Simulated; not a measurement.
A (001) slab of ZrAg (P4/nmm (No. 129)), 8 planes, outer planes Zr (top) and Zr (bottom), with 8 atoms (Zr4Ag4) in a surface cell of A = 11.866 Å², as cut from the bulk:

```
CELL_PARAMETERS angstrom
3.44469 0.00000 0.00000
0.00000 3.44469 0.00000
0.00000 0.00000 26.17252
ATOMIC_POSITIONS crystal
Zr 0.00000 0.50000 0.28656
Ag 0.50000 0.00000 0.34700
Ag 0.00000 0.50000 0.40347
Zr 0.50000 0.00000 0.46390
Zr 0.00000 0.50000 0.53610
Ag 0.50000 0.00000 0.59653
Ag 0.00000 0.50000 0.65300
Zr 0.50000 0.00000 0.71344
```

These are results of an electronic-structure code, DFT PBEsol, scalar-relativistic, plane waves, PAW, not measurements. Plane waves to 420 eV, a k mesh through Γ of 10×10×1 on the computed 8-atom cell and Gaussian smearing (0.10 eV); no spin polarisation. The cell repeats along c with a dipole correction in the vacuum.

Against the same 8 atoms in the bulk, the slab as cut lies 3.737 eV higher and the relaxed slab 3.695 eV higher.

Problem. Work out the surface energy before and after relaxation.

Solution. The slab has two faces, so γ = (E_slab − N·E_bulk)/(2A), the mean of both. As cut: 3.737/(2 × 11.866) = 0.1575 eV/Å², and 1 eV/Å² = 16.02 J/m², so γ = 2.52 J/m². Relaxed: 3.695/(2 × 11.866) = 0.1557 eV/Å² = 2.49 J/m². Relaxation recovers 1.1 % of the cost of cutting.

Problem. What is the ideal work of this cut, per area?

Solution. Griffith's ideal work is 2γ: 5.05 J/m² if the new faces stay rigid, 4.99 J/m² if they relax. Other cuts parallel to this plane can cost less. One thickness was run, 8 planes, so γ can still shift with it.

Wall time of the runs, where recorded: PBEsol single point (2 runs, 4 to 8 atoms), 11 to 51 s each; PBEsol cell relaxation (4 atoms), 1.7 min; PBEsol relaxation (8 atoms), 4.5 min. They ran on one thread (processor not recorded). Each time covers all that its run computed. The program was a development build.
